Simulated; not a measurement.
HfRu: sound and stiffness along [100], [110] and [111]

Method: DFT PBEsol, scalar-relativistic, plane waves, PAW. Cutoff 420 eV, 14×14×14 k-points (Γ-centred), Fermi-Dirac smearing of 0.15 eV. No spin polarisation.

The cell, relaxed at this level:
```yaml
crystal:
  lattice:
    - [3.20895, 0.00000, 0.00000]
    - [0.00000, 3.20895, 0.00000]
    - [0.00000, 0.00000, 3.20895]
  atoms:
    - { symbol: Hf, position: [0.00000, 0.00000, 0.00000] }
    - { symbol: Ru, position: [0.50000, 0.50000, 0.50000] }
```

In a metal, frequencies and elastic constants depend on the k mesh and the smearing, soft modes and shear constants most. Spin–orbit coupling is left out, which can shift energies with elements as heavy as these.

With ions relaxed, on the cubic axes: C11 = 386.6, C12 = 124.9, C44 = 84.7 GPa. The density is 14.049 g/cm³.

Task: Is the crystal stable against strain, and how anisotropic is it?

Result: Born's conditions hold: C11 + 2C12 = 636.5, C11 − C12 = 261.7 and C44 = 84.7 GPa are all positive. B = (C11 + 2C12)/3 = 212.2 GPa. The two shear moduli are C44 and C′ = (C11 − C12)/2 = 130.8 GPa, so Zener's ratio is A = C44/C′ = 0.65: the shear C44 is the soft one, as in NaCl, KCl, the halide perovskites and the bcc metals V, Nb, Cr and Mo. The Cauchy pressure C12 − C44 is 40.3 GPa; it would vanish for pair forces between atoms on inversion centres at zero pressure, and a positive value is usual with metallic or many-body binding.

Task: Give the sound speeds along the three symmetry directions.

Result: The Christoffel equation gives ρv² for each branch:
```csv
direction,branch,ρv²,GPa,v (m/s)
[100],L,C11,386.6,5246
[100],T (×2),C44,84.7,2455
[110],L,(C11 + C12 + 2C44)/2,340.4,4923
[110],"T, u ∥ [001]",C44,84.7,2455
[110],"T, u ∥ [1-10]",(C11 − C12)/2,130.8,3052
[111],L,(C11 + 2C12 + 4C44)/3,325.0,4810
[111],T (×2),(C11 − C12 + C44)/3,115.4,2867
```

Task: How does Young's modulus depend on direction?

Result: Inverting gives S11 = 3.071, S12 = -0.750, S44 = 11.813 TPa⁻¹. Along a unit vector (l, m, n), 1/E = S11 − 2(S11 − S12 − S44/2)(l²m² + m²n² + n²l²), where the last bracket is 0, 1/4 and 1/3 for [100], [110] and [111]: E = 326, 243 and 224 GPa. With A < 1 the cube edge is stiffest. For a film on (001), the biaxial modulus is C11 + C12 − 2C12²/C11 = 431 GPa and the normal strain is −2C12/C11 = -0.65 times the in-plane one.

Wall times: PBEsol phonon run, 67 s; PBEsol elastic-constant run (2 atoms), 2.3 min. They ran on one thread of Arm Neoverse V2. Launch command: `dft run input.yaml --threads 1 --pin off --max-ram 3072MiB --backend cpu --events-out ev --progress --plain --runs-dir out`. The times give a sense of scale, and aren't a controlled comparison. The hosts were shared, and the program was a development build.
